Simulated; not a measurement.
TeRh, DFT, PBEsol, PAW with the program's default frozen-core files, scalar-relativistic, run on 1 thread of Arm Neoverse V1 on a shared host.

The cell is COD entry 9008916, as deposited and not checked against the literature; nothing was relaxed. The listed cell was then made from it by scaling, straining or moving an atom.

Command: `dft run input.yaml --threads 1 --pin off --max-ram 4096MiB --backend cpu --events-out ev --progress --plain --runs-dir out`

```yaml
crystal:
  lattice:
    - [4.0697993988, 0.0, 0.0]
    - [-2.0348996994, 3.5245496677, 0.0]
    - [0.0, 0.0, 5.66]
  atoms:
    - { symbol: Te, position: [0.3333333333, 0.6666666667, 0.25] }
    - { symbol: Te, position: [0.6666666667, 0.3333333333, 0.75] }
    - { symbol: Rh, position: [0.0, 0.0, 0.0] }
    - { symbol: Rh, position: [0.0, 0.0, 0.5] }
kpoints:
  mp_grid: { grid: [10, 10, 6] }
scf:
  occupations: { method: fermi_dirac, width: 0.05 }
hamiltonian:
  xc: pbesol
  pseudopotentials: { kind: paw }
output:
  forces: true
  stress: true
  eigenvalues: true
  efg: { contact_densities: true }
```

Q: How large is the problem that the program sets up?

A: 56 irreducible k-points, 1591 plane waves at Γ, 40 bands.

Q: About how long does it take, and how much memory does it use?

A: 11 s of wall time for 6 SCF iterations, with a peak of 0.48 GiB. Times on shared machines scatter by tens of per cent.

Q: And the same cell and mesh by all-electron PAW (datasets made for this crystal), asked for forces, stress, eigenvalues, efg, on the same hardware?

A: 21 s, peak memory 0.7 GiB.
